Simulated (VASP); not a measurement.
Runs of VASP 6.6.1 on TaRu. The cell holds a slab with vacuum, 8 atoms: a = 3.187 Å, b = 3.187 Å, c = 26.154 Å, α = 90.00°, β = 90.00°, γ = 90.00°. 

```csv
level,potentials or basis,gap on the mesh (eV),largest force (eV/Å),work function (eV)
revPBE,"VASP PAW PBE potentials, release 64 (Ta_pv, Ru_pv)",none,2.71,3.90
BLYP,"VASP PAW PBE potentials, release 64 (Ta_pv, Ru_pv)",none,(b),3.87
LDA,"VASP PAW LDA potentials, release 64 (Ta_pv, Ru_pv)",none,3.53,(a)
PW91,"VASP PAW PBE potentials, release 64 (Ta_pv, Ru_pv)",none,2.78,4.12
RPBE,"VASP PAW PBE potentials, release 64 (Ta_pv, Ru_pv)",none,2.72,(c)
```

Alike in all rows: task work function; no spin polarisation; cell as given; k mesh 6 × 6 × 1; cutoff (eV) 520; smearing fermi-dirac 0.05 eV.

**Question.** Fill in the values left out.

**Answer.** (a) 4.46; (b) 2.88; (c) 3.88.

Caveats: the PAW data sets were made with another functional, which shifts forces and pressure a little (some runs).

A k mesh can miss the band edges, and the runs leave out spin-orbit coupling on Ru, Ta.

A gap of «none» marks a metal or a gap under the smearing width.

Runs at the PBE level aren't shown here.

Run times: 5 timed runs behind this took 4.5 to 11 min of wall time each (median 5.2 min), on one MPI rank of AMD EPYC 9R45 (Zen 5). Launch command: `mpirun -np 1 vasp_std > vasp.out`. The hosts were shared, so the times are rough.
